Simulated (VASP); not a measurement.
Runs of VASP 6.6.1 on LuP. Symmetry: Fm-3m, No. 225, cubic system. The conventional cell has a = 5.524 Å, b = 5.524 Å, c = 5.524 Å, α = 90.00°, β = 90.00°, γ = 90.00°. Lu (site symmetry m-3m) has 6 P at 2.76 Å as nearest neighbours. P (site symmetry m-3m) is surrounded by 6 Lu at 2.76 Å. The cell comes from a database or a generator and needn't be the stable form of this composition.

| task | level | spin | cell | k mesh | cutoff (eV) | smearing | atoms held fixed (from 0) | other keys | gap on the mesh (eV) | pressure (GPa) |
| --- | --- | --- | --- | --- | --- | --- | --- | --- | --- | --- |
| relaxation of the atoms | RPBE+D4 | off | atoms relaxed from: atoms moved at random, drawn with an rms of 0.15 Å | 8 × 8 × 8 | 520 | gaussian 0.01 eV | [0] | - | none | -1.9 |
| single point | RPBE | off | as given | 8 × 8 × 8 | 520 | gaussian 0.02 eV | - | - | none | 2.9 |
| single point | PBE | off | as given | 8 × 8 × 8 | 600 | gaussian 0.1 eV | - | - | none | 0.5 |
| electric field gradients | PW91+D3(BJ) | SOC, no magnetisation | as given | 6 × 6 × 6 | 520 | tetrahedron | - | - | - | (a) |
| electron localisation function | TPSS+D3(BJ) | off | cell strained at random at fixed volume | 8 × 8 × 8 | 600 | gaussian 0.1 eV | - | - | none | -4.4 |
| relaxation of cell and atoms | PBE+rVV10 | off | relaxed | 8 × 8 × 8 | 700 | gaussian 0.01 eV | - | ENCUT = 700; IBRION = 2; POTIM = 0.2 | none | 0.0 |
| optical spectrum | LDA | SOC, no magnetisation | volume scaled by 1.04 | 6 × 6 × 6 | 520 | fermi-dirac 0.02 eV | - | - | - | -8.3 |

Alike in all rows: potentials or basis VASP PAW PBE potentials, release 64 (Lu_3, P), 4f in core.

**Question.** Estimate the missing entries.

**Answer.** (a) -1.0.

Caveats: the PAW data sets were made with another functional, which shifts forces and pressure a little (some runs); pairwise dispersion overbinds metals, which lowers pressure and volume (some runs); spectra need much finer meshes, so this one isn't converged (some runs); independent-particle spectra lack excitons (some runs).

A k mesh can miss the band edges, and rows without SOC leave out spin-orbit coupling on Lu.

A gap of «none» marks a metal or a gap under the smearing width.

Time and hardware: 7 timed runs behind this (inputs of 2 atoms) took 18 s to 9.3 min of wall time each (median 3.1 min), on one MPI rank of Intel Xeon Platinum 8259CL (Skylake/Cascade Lake) or Intel Xeon Platinum 8488C (Sapphire Rapids). For example: RPBE single point, 18 s; PBE single point, 19 s; RPBE+D4 relaxation, 9.3 min. Launch command of the longest: `mpirun -np 1 vasp_std > vasp.out`. The times give a sense of scale, and aren't a controlled comparison. The hosts were shared with other jobs.
